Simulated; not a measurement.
Wanted: the native input for a run.

| Item | Value |
| --- | --- |
| Task | single point |
| Functional | PBE |
| Potentials or basis | all-electron LAPW, scalar-relativistic |
| Cutoff | 244 eV (chosen from the basis error) |
| Basis error allowed | 0.001 eV/atom |
| k mesh | 8 × 8 × 8 |
| Occupations | gaussian, width 0.022 eV |
| Spin | no spin polarisation |

The system is LuAs.

```
CELL_PARAMETERS angstrom
0.00000 2.83819 2.83819
2.83819 0.00000 2.83819
2.83819 2.83819 0.00000
ATOMIC_POSITIONS crystal
Lu 0.50000 0.50000 0.50000
As 0.00000 0.00000 0.00000
```

The cell is a database's computed one.

One way to write it, as run:

input.yaml

```yaml
crystal:
  lattice:
    - [0.0, 2.838190747, 2.838190747]
    - [2.838190747, 0.0, 2.838190747]
    - [2.838190747, 2.838190747, 0.0]
  atoms:
    - { symbol: Lu, position: [0.5, 0.5, 0.5] }
    - { symbol: As, position: [0.0, 0.0, 0.0] }
kpoints:
  mp_grid: { grid: [8, 8, 8] }
scf:
  occupations: { method: gaussian, width: 0.022 }
hamiltonian:
  xc: pbe
  pseudopotentials: { kind: all_electron, lapw: { basis_error: 0.001 } }
output:
  forces: true
  stress: true
  eigenvalues: true
```

Potentials or basis: all-electron LAPW, scalar-relativistic.

Run with:

```bash
$ dft run input.yaml --threads 1 --pin off --max-ram 3072MiB --backend cpu --events-out ev --progress --plain --runs-dir out
```

Results of the run:

```json
{
 "Pressure": "0.9 GPa",
 "Band gap on the k mesh": "none (metal or under the smearing width)"
}
```

Run time: 6.8 s on 1 thread of Intel(R) Xeon(R) Platinum 8488C (Sapphire Rapids), on a shared host, peak memory 0.42 GiB.
